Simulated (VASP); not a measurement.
Input of a VASP 6.6.1 run:

The input POSCAR:

```
PbO
1.0
    3.9900000000      0.0000000000      0.0000000000
    0.0000000000      3.9900000000      0.0000000000
    0.0000000000      0.0000000000      5.0100000000
Pb O
2 2
Direct
    0.5000000000      0.0000000000      0.7600000000
    0.0000000000      0.5000000000      0.2400000000
    0.5000000000      0.5000000000      0.0000000000
    0.0000000000      0.0000000000      0.0000000000
```

Contents of INCAR.step1:

```
ALGO = Normal
EDIFF = 1E-5
ENCUT = 520
GGA = PE
ISIF = 2
ISMEAR = -1
LASPH = True
LREAL = False
LWAVE = True
NBANDS = 28
NELM = 80
PREC = Accurate
SIGMA = 0.05
```

INCAR.step2

```
AEXX = 0.05
ALGO = Normal
EDIFF = 1E-7
ENCUT = 520
GGA = PE
HFSCREEN = 0.2
ISIF = 2
ISMEAR = -1
ISTART = 1
LASPH = True
LCHARG = False
LHFCALC = True
LREAL = False
LWAVE = False
NBANDS = 28
NELM = 80
PREC = Accurate
PRECFOCK = Fast
SIGMA = 0.05
```

File KPOINTS:

```
k-points
0
Gamma
  4 4 3
```

Potentials or basis: VASP PAW PBE potentials, release 64 (Pb_d, O).

Run with:

```console
$ cat potpaw_PBE.64/Pb_d/POTCAR potpaw_PBE.64/O/POTCAR > POTCAR
$ cp INCAR.step1 INCAR
$ mpirun -np 1 vasp_std > vasp.out
$ cp INCAR.step2 INCAR
$ mpirun -np 1 vasp_std > vasp.out
```

(1) What does it give for the band gap on the k mesh?

(2) What does it give for the pressure?

Answers

(1) 1.29 eV, indirect (least direct gap 2.32 eV).

(2) 2.3 GPa.

Caveat: the PAW data sets were made with another functional, which shifts forces and pressure a little; spin-orbit coupling is left out, which as a rule narrows the gap of such compounds by several tenths of an eV; an odd mesh through Γ misses points on the zone boundary, where band edges often lie.

Run time: the HSE(alpha single point behind this (4 atoms in its input) took 7.4 min (wall time) on one MPI rank of Intel Xeon 6975P-C (Granite Rapids). The host was shared, so the time is rough.
